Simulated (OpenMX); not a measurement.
# TaC (Fm-3m) in OpenMX: phonons with PBE

Aim: the phonons of TaC with PBE.

Everything below comes from runs of OpenMX 3.8.5. Logs are shortened: lines on timing, memory, paths and dates and some standing lists are left out, and cuts for length are marked.

### 1 Starting point

It takes space group Fm-3m (No. 225, cubic). Conventional cell: a = 4.446 Å, b = 4.446 Å, c = 4.446 Å, α = 90.00°, β = 90.00°, γ = 90.00°. Ta (site symmetry m-3m) has 6 C at 2.22 Å as nearest neighbours. Around C (site symmetry m-3m) lie 6 Ta at 2.22 Å.

### 2 Phonons, PBE

Potentials or basis: OpenMX 2013 PBE set, Ta7.0-s3p2d2, C6.0-s2p2, grid cutoff 560 Ry.

This step only gathers the single runs of the series.

Results:

| Quantity | Value |
| --- | --- |
| Highest phonon frequency at Γ, LO-TO splitting left out | 575 cm⁻¹ |

Phonon frequencies in cm⁻¹ (negative: imaginary):
```csv
q point,frequencies
"(0.000, 0.000, 0.000)",0 0 0 575 575 575
```

Caveat: cell and atoms weren't relaxed in this basis first, which shifts the frequencies; the basis of atomic orbitals isn't converged, which shifts pressures, moduli and gaps. Spin-orbit coupling is left out, which matters for the levels of Ta.
